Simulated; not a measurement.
Crystal: Cd2SeS.

```xyz
4
Lattice="4.2977 0.0000 0.0000 -2.1488 3.7219 0.0000 0.0000 0.0000 7.0079" Properties=species:S:1:pos:R:3 pbc="T T T"
Cd    0.0000    2.4813    0.0676
Cd    0.0000    0.0000    3.4354
Se    0.0000    2.4813    4.3851
S     0.0000    0.0000    0.8576
```

The cell comes from a database or a generator and needn't be the stable form of this composition.

Base run:

```yaml
Program: an electronic-structure code
Functional: PBEsol
Potentials_or_basis: built-in PAW
Cutoff: 420 eV
Density_cutoff: 1680 eV
k_mesh: 7 × 7 × 4
Occupations: fermi-dirac, width 0.05 eV
Spin: no spin polarisation
```

Its results: band gap on the k mesh 0.56 eV, direct; pressure -3.0 GPa; largest force 0.031 eV/Å.

Problem. The run is repeated on the same cell with these changes: functional from PBEsol to r2SCAN; cutoff from 420 eV to 500 eV; density cutoff from 1680 eV to 2000 eV. What comes out?

Solution. Band gap on the k mesh 1.15 eV, direct; pressure -1.7 GPa; largest force 0.025 eV/Å.

r2SCAN gives the wider gap, since meta-GGAs in the generalised Kohn-Sham scheme recover part of the derivative discontinuity.

Caveats: the PAW data sets come from PBE, with cores solved anew for the run's functional, which leaves a small shift of forces and pressure.

Not every run made on this cell is shown here.

Wall time of the runs with 4 atoms in the input: PBEsol band structure, 22 s; r2SCAN band structure, 56 s. They ran on one thread of Intel Xeon at 2.3 GHz. Launch command: `dft run input.yaml --threads 1 --pin off --max-ram 3584MiB --backend cpu --events-out ev --progress --plain --runs-dir out`. Each time covers all that its run computed. The hosts were shared with other jobs. The program was a development build.
